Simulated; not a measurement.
**Why doesn't this Yb calculation finish?**

We look at Yb: the coordinates of a database entry, unrelaxed (space group P6_3/mmc), with 2 atoms per cell. Forces or pressure are large there, so the entry is far from the computed equilibrium and may be faulty or of a sample under other conditions. Source: COD entry 1522989; the sample's temperature and pressure aren't taken into account, and it need not be the stable phase.

These are results of DFT, PBE, PAW, plane waves, scalar-relativistic, not measurements.

```yaml
crystal:
  lattice:
    - [3.01500148, 0.0, 0.0]
    - [-1.50750074, 2.61106787, 0.0]
    - [0.0, 0.0, 4.823]
  atoms:
    - { symbol: Yb, position: [0.33333333, 0.66666667, 0.25] }
    - { symbol: Yb, position: [0.66666667, 0.33333333, 0.75] }
hamiltonian:
  xc: pbe
  pseudopotentials: { kind: paw }
basis:
  ecutwfc: 420
kpoints:
  mp_grid: { grid: [12, 12, 7] }
scf:
  occupations: { method: fermi_dirac, width: 0.1 }
  lower_state_search: "off"
  algorithm: density_mixing
  max_iter: 100
  mixing: { algorithm: anderson, ndim: 1, beta: 0.5, preconditioner: none }
output:
  forces: true
  stress: true
```

The starting density is a sum of atomic densities corrected by a trained network, so it is already close to self-consistency.

Spin–orbit coupling is left out, so orbital moments of the f shell are missing. A semilocal functional without U tends to delocalise d and f electrons. Spin is off, though the compound may be magnetic.

Launched as:
```sh
dft run input.yaml --threads 2 --pin off --max-ram 5120MiB --backend cpu --events-out ev --progress --plain --runs-dir out
```

Wall time and machine: 2.1 min on 2 threads of Arm Neoverse V1, with other jobs on the host, peak memory 0.33 GiB.

```json
{"iteration": "1", "Harris–Foulkes energy + 27588 (eV)": "0.1293", "density residual (eV)": "1.80e-03"}
{"iteration": "2", "Harris–Foulkes energy + 27588 (eV)": "0.1310", "density residual (eV)": "5.09e-03"}
{"iteration": "3", "Harris–Foulkes energy + 27588 (eV)": "0.1146", "density residual (eV)": "1.33e-01"}
{"iteration": "4", "Harris–Foulkes energy + 27588 (eV)": "-0.2576", "density residual (eV)": "1.82e+00"}
{"iteration": "5", "Harris–Foulkes energy + 27588 (eV)": "-7.3884", "density residual (eV)": "7.89e+01"}
{"iteration": "6", "Harris–Foulkes energy + 27588 (eV)": "-90.9558", "density residual (eV)": "1.05e+02"}
{"iteration": "7", "Harris–Foulkes energy + 27588 (eV)": "-142.8001", "density residual (eV)": "1.09e+03"}
{"iteration": "10", "Harris–Foulkes energy + 27588 (eV)": "-744.9893", "density residual (eV)": "8.19e+02"}
{"iteration": "19", "Harris–Foulkes energy + 27588 (eV)": "-131.0292", "density residual (eV)": "9.10e+02"}
{"iteration": "28", "Harris–Foulkes energy + 27588 (eV)": "-811.4810", "density residual (eV)": "9.01e+02"}
{"iteration": "37", "Harris–Foulkes energy + 27588 (eV)": "-129.4476", "density residual (eV)": "8.99e+02"}
{"iteration": "46", "Harris–Foulkes energy + 27588 (eV)": "-810.1894", "density residual (eV)": "9.00e+02"}
{"iteration": "55", "Harris–Foulkes energy + 27588 (eV)": "-129.5021", "density residual (eV)": "9.00e+02"}
{"iteration": "64", "Harris–Foulkes energy + 27588 (eV)": "-810.2327", "density residual (eV)": "9.00e+02"}
{"iteration": "73", "Harris–Foulkes energy + 27588 (eV)": "-129.5016", "density residual (eV)": "9.00e+02"}
{"iteration": "82", "Harris–Foulkes energy + 27588 (eV)": "-810.2353", "density residual (eV)": "9.00e+02"}
{"iteration": "91", "Harris–Foulkes energy + 27588 (eV)": "-129.5007", "density residual (eV)": "9.00e+02"}
{"iteration": "96", "Harris–Foulkes energy + 27588 (eV)": "-810.2280", "density residual (eV)": "9.00e+02"}
{"iteration": "97", "Harris–Foulkes energy + 27588 (eV)": "-129.5024", "density residual (eV)": "9.00e+02"}
{"iteration": "98", "Harris–Foulkes energy + 27588 (eV)": "-810.2364", "density residual (eV)": "9.00e+02"}
{"iteration": "99", "Harris–Foulkes energy + 27588 (eV)": "-129.5063", "density residual (eV)": "9.00e+02"}
{"iteration": "100", "Harris–Foulkes energy + 27588 (eV)": "-810.2625", "density residual (eV)": "9.00e+02"}
```

The run ends with: did not converge after 100 iterations: dr2 = 9.00e2 (threshold 1.00e-7), under the density mixer `anderson` [...]

Task: What is the cause, and what cures it?

Result: The run falls into a cycle of 2 steps and the residual stays around 9e+02 eV: the energy estimate swings by 680 eV, as each step overshoots and the next one undoes it. The setting at fault is “linear mixing, β 0.5, no preconditioner”: with the default settings (MSR1 mixing, preconditioner Kerker) the same cell converges in 7 iterations, with no gap on the k-mesh. The step is too long for the response of this metal; Kerker's filter doesn't cure it, so long-wavelength sloshing isn't the whole cause. Changes that cure it: a switch to direct minimisation allowed after 20 iterations, with a limit of 100 (26 iterations); mixing history raised to 8 (10 iterations); β lowered to 0.125 (45 iterations). No help: Kerker preconditioner added (cycles, last residual 2e+02 eV).
